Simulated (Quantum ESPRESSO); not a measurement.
# ZnGeAs2 (I-42d) in Quantum ESPRESSO: band structure with PBEsol

Aim: the band structure of ZnGeAs2 with PBEsol.

All numbers are computed with Quantum ESPRESSO 7.5; they aren't measurements. Logs are shortened: lines on timing, memory, paths and dates and some standing lists are left out, and cuts for length are marked.

**Measured values to compare with.**

A printed reference work, textbook reports, for a bulk crystal of ZnGeAs2 at 300 K: band gap 1.15 eV.

The results are compared with them further down.

## (1) The crystal as given

It takes space group I-42d (No. 122, tetragonal). The conventional cell has a = 5.670 Å, b = 5.670 Å, c = 11.150 Å, α = 90.00°, β = 90.00°, γ = 90.00°. As (site symmetry 2) is surrounded by 2 Ge at 2.40 Å and 2 Zn at 2.49 Å. Ge (site symmetry -4) is surrounded by 4 As at 2.40 Å. Zn (site symmetry -4) has 4 As at 2.49 Å as nearest neighbours.

## (2) Band structure, PBEsol

Input file pw.in:

```
&CONTROL
  calculation = 'scf'
  prefix = 'pwscf'
  outdir = './tmp'
  pseudo_dir = './pseudo'
  tprnfor = .true.
  tstress = .true.
  disk_io = 'low'
/
&SYSTEM
  ibrav = 0
  celldm(1) = 8
  nat = 8
  ntyp = 3
  ecutwfc = 56
  ecutrho = 448
  nbnd = 57
  occupations = 'smearing'
  smearing = 'fd'
  degauss = 0.00367493
/
&ELECTRONS
  conv_thr = 1.6d-09
  electron_maxstep = 120
  mixing_beta = 0.5
/
ATOMIC_SPECIES
As    74.9216 as_pbesol_v1.uspp.F.UPF
Ge    72.6300 ge_pbesol_v1.4.uspp.F.UPF
Zn    65.3800 zn_pbesol_v1.uspp.F.UPF
CELL_PARAMETERS alat
 -0.6696716954143   0.6696716954143   1.3169028930986
  0.6696716954143  -0.6696716954143   1.3169028930986
  0.6696716954143   0.6696716954143  -1.3169028930986
ATOMIC_POSITIONS crystal
As     0.1390000000    0.6250000000    0.0140000000
As     0.8750000000    0.8610000000    0.4860000000
As     0.6110000000    0.1250000000    0.9860000000
As     0.3750000000    0.3890000000    0.5140000000
Ge     0.2500000000    0.7500000000    0.5000000000
Ge     0.5000000000    0.5000000000    0.0000000000
Zn     0.7500000000    0.2500000000    0.5000000000
Zn     0.0000000000    0.0000000000    0.0000000000
K_POINTS automatic
7 7 7 0 0 0
```

Input file bands.in:

```
&CONTROL
  calculation = 'bands'
  prefix = 'pwscf'
  outdir = './tmp'
  pseudo_dir = './pseudo'
  disk_io = 'low'
  verbosity = 'high'
/
&SYSTEM
  ibrav = 0
  celldm(1) = 8
  nat = 8
  ntyp = 3
  ecutwfc = 56
  ecutrho = 448
  nbnd = 57
  occupations = 'smearing'
  smearing = 'fd'
  degauss = 0.00367493
/
&ELECTRONS
  conv_thr = 1d-08
  electron_maxstep = 120
  mixing_beta = 0.5
  diago_full_acc = .true.
  startingwfc = 'random'
/
ATOMIC_SPECIES
As    74.9216 as_pbesol_v1.uspp.F.UPF
Ge    72.6300 ge_pbesol_v1.4.uspp.F.UPF
Zn    65.3800 zn_pbesol_v1.uspp.F.UPF
CELL_PARAMETERS alat
 -0.6696716954143   0.6696716954143   1.3169028930986
  0.6696716954143  -0.6696716954143   1.3169028930986
  0.6696716954143   0.6696716954143  -1.3169028930986
ATOMIC_POSITIONS crystal
As     0.1390000000    0.6250000000    0.0140000000
As     0.8750000000    0.8610000000    0.4860000000
As     0.6110000000    0.1250000000    0.9860000000
As     0.3750000000    0.3890000000    0.5140000000
Ge     0.2500000000    0.7500000000    0.5000000000
Ge     0.5000000000    0.5000000000    0.0000000000
Zn     0.7500000000    0.2500000000    0.5000000000
Zn     0.0000000000    0.0000000000    0.0000000000
K_POINTS crystal
60
 0.0000000000  0.0000000000  0.0000000000 1
 0.0625000000 -0.0625000000  0.0000000000 1
 0.1250000000 -0.1250000000  0.0000000000 1
 0.1875000000 -0.1875000000  0.0000000000 1
 0.2500000000 -0.2500000000  0.0000000000 1
 0.3125000000 -0.3125000000  0.0000000000 1
 0.3750000000 -0.3750000000  0.0000000000 1
 0.4375000000 -0.4375000000  0.0000000000 1
 0.5000000000 -0.5000000000  0.0000000000 1
 0.5000000000 -0.5000000000  0.1292963864 1
 0.4536620483 -0.4536620483  0.1756343381 1
 0.4073240966 -0.4073240966  0.2219722898 1
 0.3609861449 -0.3609861449  0.2683102415 1
 0.3146481932 -0.3146481932  0.3146481932 1
 0.2753171691 -0.2753171691  0.2753171691 1
 0.2359861449 -0.2359861449  0.2359861449 1
 0.1966551208 -0.1966551208  0.1966551208 1
 0.1573240966 -0.1573240966  0.1573240966 1
 0.1179930725 -0.1179930725  0.1179930725 1
 0.0786620483 -0.0786620483  0.0786620483 1
 0.0393310242 -0.0393310242  0.0393310242 1
 0.0000000000  0.0000000000  0.0000000000 1
 0.0833333333  0.0833333333 -0.0833333333 1
 0.1666666667  0.1666666667 -0.1666666667 1
 0.2500000000  0.2500000000 -0.2500000000 1
 0.3333333333  0.3333333333 -0.3333333333 1
 0.4166666667  0.4166666667 -0.4166666667 1
 0.5000000000  0.5000000000 -0.5000000000 1
 0.5463379517  0.4536620483 -0.4536620483 1
 0.5926759034  0.4073240966 -0.4073240966 1
 0.6390138551  0.3609861449 -0.3609861449 1
 0.6853518068  0.3146481932 -0.3146481932 1
 0.6235678712  0.2097654621 -0.2097654621 1
 0.5617839356  0.1048827311 -0.1048827311 1
 0.5000000000  0.0000000000  0.0000000000 1
 0.5357142857 -0.0357142857 -0.0357142857 1
 0.5714285714 -0.0714285714 -0.0714285714 1
 0.6071428571 -0.1071428571 -0.1071428571 1
 0.6428571429 -0.1428571429 -0.1428571429 1
 0.6785714286 -0.1785714286 -0.1785714286 1
 0.7142857143 -0.2142857143 -0.2142857143 1
 0.7500000000 -0.2500000000 -0.2500000000 1
 0.7801759034 -0.1551759034 -0.3125000000 1
 0.8103518068 -0.0603518068 -0.3750000000 1
 0.8405277102  0.0344722898 -0.4375000000 1
 0.8707036136  0.1292963864 -0.5000000000 1
 0.8295143232  0.1704856768 -0.5000000000 1
 0.7883250328  0.2116749672 -0.5000000000 1
 0.7471357424  0.2528642576 -0.5000000000 1
 0.7059464520  0.2940535480 -0.5000000000 1
 0.6647571616  0.3352428384 -0.5000000000 1
 0.6235678712  0.3764321288 -0.5000000000 1
 0.5823785808  0.4176214192 -0.5000000000 1
 0.5411892904  0.4588107096 -0.5000000000 1
 0.5000000000  0.5000000000 -0.5000000000 1
 0.5000000000 -0.5000000000  0.0000000000 1
 0.5625000000 -0.4375000000 -0.0625000000 1
 0.6250000000 -0.3750000000 -0.1250000000 1
 0.6875000000 -0.3125000000 -0.1875000000 1
 0.7500000000 -0.2500000000 -0.2500000000 1
```

Potentials or basis: GBRV 1.5 PBEsol.

Launch:

```bash
OMP_NUM_THREADS=1 mpirun -n 2 pw.x -nk 2 -in pw.in > pw.out
OMP_NUM_THREADS=1 mpirun -n 2 pw.x -nk 2 -in bands.in > bands.out
```

pw.out:

```text
This program is part of the open-source Quantum ESPRESSO suite
     for quantum simulation of materials; please cite
         "P. Giannozzi et al., J. Phys.:Condens. Matter 21 395502 (2009);
         "P. Giannozzi et al., J. Phys.:Condens. Matter 29 465901 (2017);
         "P. Giannozzi et al., J. Chem. Phys. 152 154105 (2020);
     in publications or presentations arising from this work. More details at

     Message from routine setup:
     using ibrav=0 with symmetry is DISCOURAGED, use correct ibrav instead

     K-points division:     npool     =       2
     Subspace diagonalization in iterative solution of the eigenvalue problem:
     a serial algorithm will be used

     G-vector sticks info
     --------------------
     sticks:   dense  smooth     PW     G-vecs:    dense   smooth      PW
     Sum        5689    2835    813               193635    68579   10575

     Using Slab Decomposition

     bravais-lattice index     =            0
     lattice parameter (alat)  =       8.0000  a.u.
     unit-cell volume          =    1209.5048 (a.u.)^3
     number of atoms/cell      =            8
     number of atomic types    =            3
     number of electrons       =        88.00
     number of Kohn-Sham states=           57
     kinetic-energy cutoff     =      56.0000  Ry
     charge density cutoff     =     448.0000  Ry
     scf convergence threshold =      1.6E-09
     mixing beta               =       0.5000
     number of iterations used =            8  plain     mixing
     Exchange-correlation= SLA  PW   PSX  PSC
                           (   1   4  10   8   0   0   0)

     celldm(1)=   8.000000  celldm(2)=   0.000000  celldm(3)=   0.000000
     celldm(4)=   0.000000  celldm(5)=   0.000000  celldm(6)=   0.000000

     crystal axes: (cart. coord. in units of alat)
               a(1) = (  -0.669672   0.669672   1.316903 )
               a(2) = (   0.669672  -0.669672   1.316903 )
               a(3) = (   0.669672   0.669672  -1.316903 )

     reciprocal axes: (cart. coord. in units 2 pi/alat)
               b(1) = (  0.000000  0.746635  0.379679 )
               b(2) = (  0.746635  0.000000  0.379679 )
               b(3) = (  0.746635  0.746635  0.000000 )

     PseudoPot. # 1 for As read from file:
     as_pbesol_v1.uspp.F.UPF
     Pseudo is Ultrasoft + core correction, Zval =  5.0
     Generated by new atomic code, or converted to UPF format
     Using radial grid of  875 points,  6 beta functions with:
                l(1) =   0
                l(2) =   0
                l(3) =   1
                l(4) =   1
                l(5) =   2
                l(6) =   2
     Q(r) pseudized with  8 coefficients,  rinner =    1.300   1.300   1.300
                                                       1.300   1.300

     PseudoPot. # 2 for Ge read from file:
     ge_pbesol_v1.4.uspp.F.UPF
     Pseudo is Ultrasoft + core correction, Zval = 14.0
     Generated by new atomic code, or converted to UPF format
     Using radial grid of  873 points,  6 beta functions with:
                l(1) =   0
                l(2) =   0
                l(3) =   1
                l(4) =   1
                l(5) =   2
                l(6) =   2
     Q(r) pseudized with  8 coefficients,  rinner =    1.400   1.400   1.400
                                                       1.400   1.400

     PseudoPot. # 3 for Zn read from file:
     zn_pbesol_v1.uspp.F.UPF
     Pseudo is Ultrasoft, Zval = 20.0
     Generated by new atomic code, or converted to UPF format
     Using radial grid of  943 points,  6 beta functions with:
                l(1) =   0
                l(2) =   0
                l(3) =   1
                l(4) =   1
                l(5) =   2
                l(6) =   2
     Q(r) pseudized with  8 coefficients,  rinner =    1.100   1.100   1.100
                                                       1.100   1.100

     atomic species   valence    mass     pseudopotential
     As                5.00    74.92160     As( 1.00)
     Ge               14.00    72.63000     Ge( 1.00)
     Zn               20.00    65.38000     Zn( 1.00)

      8 Sym. Ops. (no inversion) found ( 4 have fractional translation)

   Cartesian axes

     site n.     atom                  positions (alat units)
         1        As     tau(   1) = (   0.3348358  -0.3160850   0.9876772  )
         2        As     tau(   2) = (   0.3160850   0.3348358   1.6461286  )
         3        As     tau(   3) = (   0.3348358   0.9857567  -0.3292257  )
         4        As     tau(   4) = (   0.3535867   0.3348358   0.3292257  )
         5        Ge     tau(   5) = (   0.6696717   0.0000000   0.6584514  )
         6        Ge     tau(   6) = (   0.0000000   0.0000000   1.3169029  )
         7        Zn     tau(   7) = (   0.0000000   0.6696717   0.6584514  )
         8        Zn     tau(   8) = (   0.0000000   0.0000000   0.0000000  )

     number of k points=    40  Fermi-Dirac smearing, width (Ry)=  0.0037
                       cart. coord. in units 2pi/alat
        k(    1) = (   0.0000000   0.0000000   0.0000000), wk =   0.0058309
        k(    2) = (   0.1066621   0.1066621   0.0000000), wk =   0.0233236
        k(    3) = (   0.2133241   0.2133241   0.0000000), wk =   0.0233236
        k(    4) = (   0.3199862   0.3199862   0.0000000), wk =   0.0233236
        k(    5) = (   0.1066621   0.0000000   0.0542398), wk =   0.0466472
        k(    6) = (   0.2133241   0.1066621   0.0542398), wk =   0.0932945
[... 32 lines left out ...]
        k(   39) = (  -0.0000000  -0.0000000   0.3254389), wk =   0.0116618
        k(   40) = (  -0.0000000   0.6399724  -0.0000000), wk =   0.0233236

     Dense  grid:   193635 G-vectors     FFT dimensions: (  96,  96,  90)

     Smooth grid:    68579 G-vectors     FFT dimensions: (  64,  64,  64)

     Initial potential from superposition of free atoms

     starting charge      87.9972, renormalised to      88.0000
     Starting wfcs are   60 randomized atomic wfcs

     Self-consistent Calculation

     iteration #  1     ecut=    56.00 Ry     beta= 0.50
     Davidson diagonalization with overlap
     ethr =  1.00E-02,  avg # of iterations =  4.5

     Threshold (ethr) on eigenvalues was too large:
     Diagonalizing with lowered threshold

     Davidson diagonalization with overlap
     ethr =  2.49E-04,  avg # of iterations =  4.2

     total energy              =   -1508.80630539 Ry
     estimated scf accuracy    <       0.22152344 Ry

     iteration #  2     ecut=    56.00 Ry     beta= 0.50
     Davidson diagonalization with overlap
     ethr =  2.52E-04,  avg # of iterations =  2.5
[... 43 lines left out ...]
     total energy              =   -1508.86023075 Ry
     estimated scf accuracy    <       0.00000006 Ry

     iteration #  9     ecut=    56.00 Ry     beta= 0.50
     Davidson diagonalization with overlap
     ethr =  7.08E-11,  avg # of iterations =  2.6

     End of self-consistent calculation

          k = 0.0000 0.0000 0.0000 (  8557 PWs)   bands (ev):

  -118.4333-118.4333 -72.7601 -72.7600 -72.7482 -72.7482 -72.7481 -72.7481
   -17.8721 -17.8720 -17.8720 -17.8666 -17.8624 -17.8624 -17.8417 -17.8396
   -17.8372 -17.8349  -6.3153  -3.6684  -3.6456  -3.6456  -2.3708   0.0891
     0.1406   0.1767   0.1767   0.2106   0.2818   0.2850   0.3743   0.3814
     0.3864   0.3864   2.2464   2.8641   2.8641   3.1411   3.5205   4.6736
     4.6736   7.0153   7.0153   7.0878   7.3604   8.2972   8.6542  10.0389
    10.0389  10.3324  11.5034  11.7749  11.8418  11.8418  12.9093  12.9365
    12.9365
[... 421 lines left out ...]
  -118.4333-118.4333 -72.7601 -72.7601 -72.7482 -72.7482 -72.7481 -72.7481
   -17.8731 -17.8728 -17.8693 -17.8692 -17.8617 -17.8612 -17.8412 -17.8411
   -17.8355 -17.8354  -5.4316  -5.3847  -3.8252  -3.6720  -0.8159  -0.6821
     0.1759   0.1884   0.2073   0.2293   0.2722   0.3012   0.3097   0.3415
     0.4077   0.5860   2.9219   2.9245   3.4549   3.6214   4.2663   4.5314
     4.9208   5.3657   5.5964   5.9333   8.1699   8.6280   8.7237   8.8131
     9.7210   9.7883  10.4517  10.4631  12.6777  12.7838  13.2006  13.4221
    15.0291

     the Fermi energy is     7.2445 ev

!    total energy              =   -1508.86023077 Ry
     estimated scf accuracy    <          1.3E-09 Ry
     smearing contrib. (-TS)   =      -0.00001712 Ry
     internal energy E=F+TS    =   -1508.86021365 Ry

     The total energy is F=E-TS. E is the sum of the following terms:
     one-electron contribution =   -1250.52058344 Ry
     hartree contribution      =     666.24915141 Ry
     xc contribution           =    -323.91581972 Ry
     ewald contribution        =    -600.67296191 Ry

     convergence has been achieved in   9 iterations

     Forces acting on atoms (cartesian axes, Ry/au):

     atom    1 type  1   force =    -0.00000000   -0.03438256    0.00000000
     atom    2 type  1   force =     0.03438256   -0.00000000   -0.00000000
     atom    3 type  1   force =     0.00000000    0.03438256   -0.00000000
     atom    4 type  1   force =    -0.03438256    0.00000000   -0.00000000
     atom    5 type  2   force =    -0.00000000   -0.00000000    0.00000000
     atom    6 type  2   force =     0.00000000    0.00000000    0.00000000
     atom    7 type  3   force =     0.00000000    0.00000000    0.00000000
     atom    8 type  3   force =     0.00000000    0.00000000    0.00000000

     Total force =     0.068765     Total SCF correction =     0.000003

     Computing stress (Cartesian axis) and pressure

          total   stress  (Ry/bohr**3)                   (kbar)     P=        7.27
   0.00005582  -0.00000000   0.00000000            8.21       -0.00        0.00
   0.00000000   0.00005582   0.00000000            0.00        8.21        0.00
   0.00000000  -0.00000000   0.00003663            0.00       -0.00        5.39

=------------------------------------------------------------------------------=
   JOB DONE.
=------------------------------------------------------------------------------=
```

Run time: 15 min. Hardware: 2 MPI ranks of Intel Xeon Platinum 8375C at 2.90GHz (Ice Lake), shared host; peak memory 1.2 GiB.

Results:

```yaml
Free_energy: -20529.0893 eV
Pressure: 0.7 GPa
Largest_force: 0.884 eV/Å
Band_gap_on_the_k_mesh: 0.27 eV, direct
Band_gap_along_the_path: 0.27 eV, direct
```

Forces in eV/Å, atoms in the order of the input:
```
As   0.000 -0.884  0.000
As   0.884  0.000  0.000
As   0.000  0.884  0.000
As  -0.884  0.000  0.000
Ge   0.000  0.000  0.000
Ge   0.000  0.000  0.000
Zn   0.000  0.000  0.000
Zn   0.000  0.000  0.000
```

Levels at the corners of the path, in eV from the valence-band top:
```
point  band 42  band 43  band 44  band 45  band 46  band 47
    Γ    -0.07    -0.07     0.00     0.27     1.21     1.57
    X    -1.16    -0.72    -0.72     0.73     0.73     2.63
    Y    -1.27    -1.10    -1.10     1.17     1.17     3.20
    S    -2.05    -1.19    -0.77     1.28     2.20     2.29
    Γ    -0.07    -0.07     0.00     0.27     1.21     1.57
    Z    -1.95    -1.24    -1.24     1.21     1.21     1.34
   S1    -2.05    -1.19    -0.77     1.28     2.20     2.29
    N    -1.82    -1.55    -0.93     2.07     2.27     2.66
    P    -1.13    -1.08    -1.08     1.56     1.56     2.23
   Y1    -1.27    -1.10    -1.10     1.17     1.17     3.20
    Z    -1.95    -1.24    -1.24     1.21     1.21     1.34
    X    -1.16    -0.72    -0.72     0.73     0.73     2.63
    P    -1.13    -1.08    -1.08     1.56     1.56     2.23
```

## (3) Against experiment

Step 2. A measured gap of ZnGeAs2 is 1.15 eV (300 K; a printed reference work, textbook); the calculated 0.27 eV misses it by -0.88 eV. Spin-orbit coupling on As, Ge is left out. The value is that of PBEsol, without temperature or zero-point motion. Semilocal functionals fall short of measured gaps as a rule.
